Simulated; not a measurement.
# Te2Mo: bands on a dense mesh

Is Te2Mo a metal, and what do its states look like over the zone? Levels and slopes are computed on a dense mesh; the geometry is as given.

Program: an electronic-structure code. Level of theory: DFT PBE, scalar-relativistic, plane waves, PAW; levels and slopes on a dense k mesh at the converged density. These are calculated values, not measurements.

## 1. The system as given

Symmetry: P6_3/mmc, No. 194, hexagonal system. Conventional cell: a = 3.518 Å, b = 3.518 Å, c = 13.974 Å, α = 90.00°, β = 90.00°, γ = 120.00°. Around Te (site symmetry 3m) lie 3 Mo at 2.72 Å. Mo (site symmetry -6m2) is surrounded by 6 Te at 2.72 Å.

As a file:

```cif
data_structure
_symmetry_space_group_name_H-M 'P 1'
_symmetry_Int_Tables_number 1
_cell_length_a 3.5182
_cell_length_b 3.5182
_cell_length_c 13.9736
_cell_angle_alpha 90.000
_cell_angle_beta 90.000
_cell_angle_gamma 120.000
_cell_volume 149.79
loop_
_atom_site_label
_atom_site_type_symbol
_atom_site_fract_x
_atom_site_fract_y
_atom_site_fract_z
_atom_site_occupancy
Te1 Te 0.33333 0.66667 0.62100 1
Te2 Te 0.66667 0.33333 0.12100 1
Te3 Te 0.33333 0.66667 0.87900 1
Te4 Te 0.66667 0.33333 0.37900 1
Mo1 Mo 0.33333 0.66667 0.25000 1
Mo2 Mo 0.66667 0.33333 0.75000 1
```

The structure comes from the Crystallography Open Database and is not relaxed.

## 2. The run

The input, input.yaml:

```yaml
crystal:
  lattice:
    - [3.5182, 0.0, 0.0]
    - [-1.7591, 3.04685058, 0.0]
    - [0.0, 0.0, 13.9736]
  atoms:
    - { symbol: Te, position: [0.33333333, 0.66666667, 0.621] }
    - { symbol: Te, position: [0.66666667, 0.33333333, 0.121] }
    - { symbol: Te, position: [0.33333333, 0.66666667, 0.879] }
    - { symbol: Te, position: [0.66666667, 0.33333333, 0.379] }
    - { symbol: Mo, position: [0.33333333, 0.66666667, 0.25] }
    - { symbol: Mo, position: [0.66666667, 0.33333333, 0.75] }
basis:
  ecutwfc: 420
kpoints:
  mp_grid: { grid: [18, 18, 4] }
hamiltonian:
  xc: pbe
scf:
  occupations: { method: gaussian, width: 0.05 }
output:
  forces: true
  eigenvalues: true
  eigenstates:
    nscf_kmesh: { grid: [36, 36, 8] }
    top_band: c6
    de_dk: true
    localisation: true
  stress: true
checkpoint:
  write: ck
  compress: false
  write_wavefunctions: false
  write_every: 100000
```

Started as:

```bash
$ dft run input.yaml --threads 2 --pin off --max-ram 5120MiB --backend cpu --events-out ev --progress --plain --runs-dir out
```

What does the calculation give? Wanted: gap; valence top; conduction bottom.

As calculated:

| quantity | value |
| --- | --- |
| gap | 0.71 eV, indirect |
| valence top | one maximum at Γ, principal masses 1.20, 1.20 and 2.77 mₑ |
| conduction bottom | six equivalent minima on the K–Γ line, principal masses 0.38, 0.46 and 0.73 mₑ |

In words: The gap is indirect, 0.71 eV at this level of theory. A measured gap of Te2Mo is 0.96 eV (indirect; 77 K; “Surface transport and band gap structure of exfoliated 2H-MoTe2 crystals”, 2014, arxiv:1407.1219); the calculated 0.71 eV misses it by -0.25 eV. 2 values of this kind are on record (0.88 to 0.96 eV); this one was drawn at random among those near their median, those with a stated uncertainty first. Spin-orbit coupling is missing too. Spin-orbit coupling is left out; with Te it can split, shift or remove band edges.

The gaps are Kohn-Sham values of a semilocal functional, not quasiparticle or optical gaps. Such gaps usually fall short of the measured ones; spin-orbit coupling, left out here, narrows gaps with Te, so the two errors partly cancel.

**Sources of the measured values.**

Refinement of the X-ray pair distribution function of a ground, Te-flux-grown powder at 300 K gives a = 3.5186 Å and c = 13.9631 Å [11]. The smallest, indirect gap was measured in three ways on crystals grown by chemical vapour transport: 0.83 ± 0.05 eV from the threshold voltages of ionic-liquid-gated flakes at 270 K, 0.88 ± 0.05 eV from the extrapolated optical absorption edge at room temperature, and 0.96 ± 0.02 eV from tunnelling band onsets at 77 K [3]. The errors stand for band tails, the unknown energy of the phonon involved and sample-to-sample scatter, respectively [3]. Cooling widens the gap, which may explain part of the higher tunnelling value. Ellipsometry on exfoliated multilayers places the A exciton at 1.062 eV [10]; this is a bound state, so it lies below the direct quasiparticle gap. At 1550 nm the refractive index is about 4.84 in-plane and 3.3 out-of-plane [10], the latter being harder to determine by this technique. Photoemission from bulk-like flakes at 30–40 K gives a valence-band splitting at K of 252 meV, larger than in the monolayer and bilayer [8]. The splitting contains both spin-orbit and interlayer coupling, so a scalar-relativistic calculation is no match for it. The hole mass fitted at K along Γ–K is 1.56 m₀, about 2.5 times the value calculated in the same paper [8]; it depends on the fit range and should be used with caution.

Room-temperature Raman spectra of commercial crystals show E₂g² at 26.9, E₁g at 119.6 (edge plane only), A₁g at 173.3 and E₂g¹ at 234.0 cm⁻¹ with 632.8 nm excitation [1]. With 488 nm excitation, A₁g is at 174.47 cm⁻¹ and the high-frequency in-plane mode, there labelled E₂g², at 235.80 cm⁻¹ [2]; the two sets thus differ by 1–2 cm⁻¹. Bands at 143.3, 183.4, 201.7 and 207.4 cm⁻¹ are assigned to second-order processes at M [1] and are not zone-centre frequencies. The silent bulk modes B₂g (40.3 cm⁻¹), E₂u (117.2 cm⁻¹) and B₁u (168.9 cm⁻¹) are derived from a force-constant fit to N-layer Raman data [4]. The infrared-active E₁u mode appears at 235 cm⁻¹ in absorption spectra taken under pressure [5]. Resistivity indicates metallization at 15 GPa [6]. Muon spin rotation finds a local field that saturates at 200 mT at low temperature, read as long-range magnetic order below about 40 K [11]. A later study concludes that the host has no intrinsic magnetic order and that the signal comes from a magnetic muonium state [7]; on that reading the field does not describe the undisturbed crystal. In a few-layer film on sapphire with Te:Mo = 1.91, the Mo 3d₅/₂ and 3d₃/₂ binding energies are 227.8 and 230.9 eV, and those of Te 3d₅/₂ and 3d₃/₂ are 572.4 and 582.8 eV [9]. The separation of the two 3d₅/₂ levels, 344.7 eV [9], does not depend on the energy reference and is the safer quantity to compare.

Sources

[1] "Polarization analysis of first- and second-order Raman scattering from MoTe$_2$ single crystal" (2016, arXiv:1612.06218)
[2] "MBE growth of 2H-MoTe2 and 1T'-MoTe2 on 3D substrates" (2017, arXiv:1705.00651)
[3] "Surface transport and band gap structure of exfoliated 2H-MoTe$_2$ crystals" (2014, arXiv:1407.1219)
[4] "Unified description of the optical phonon modes in $N$-layer MoTe$_2$" (2015, arXiv:1509.02823)
[5] "Broadband infrared study of pressure-tunable Fano resonance and metallization transition in 2H-MoTe2" (2022, doi:10.1038/s41598-022-22089-0)
[6] "Superconductivity in Weyl Semimetal Candidate MoTe2" (2015, arXiv:1508.03502)
[7] "Hydrogen-impurity induced unconventional magnetism in semiconducting molybdenum ditelluride" (2022, arXiv:2206.03051)
[8] "Direct Measurement of the Electronic Structure and band gap nature of atomic-layer-thick 2H-MoTe2" (2020, arXiv:2001.05894)
[9] "Structural and Electrical Properties of MoTe$_2$ and MoSe$_2$ Grown by Molecular Beam Epitaxy" (2016, arXiv:1603.02656)
[10] "Optical Constants of Several Multilayer Transition Metal Dichalcogenides Measured by Spectroscopic Ellipsometry in the 300–1700 nm Range: High Index, Anisotropy, and Hyperbolicity" (2022, doi:10.1021/acsphotonics.2c00433)
[11] "Magnetism in Semiconducting Molybdenum Dichalcogenides" (2017, arXiv:1711.05392)

From “Surface transport and band gap structure of exfoliated 2H-MoTe2 crystals”, 2014, arxiv:1407.1219, for a bulk crystal of Te2Mo at 77 K: band gap 0.96 ± 0.02 eV (indirect).

Timing: the run behind this (6 atoms in its input) needed 2.1 min (wall time) on 2 threads of Intel Xeon Platinum 8259CL (Skylake/Cascade Lake), with a peak memory of 2.2 GiB. The machine was shared with other jobs. The program was a development build.
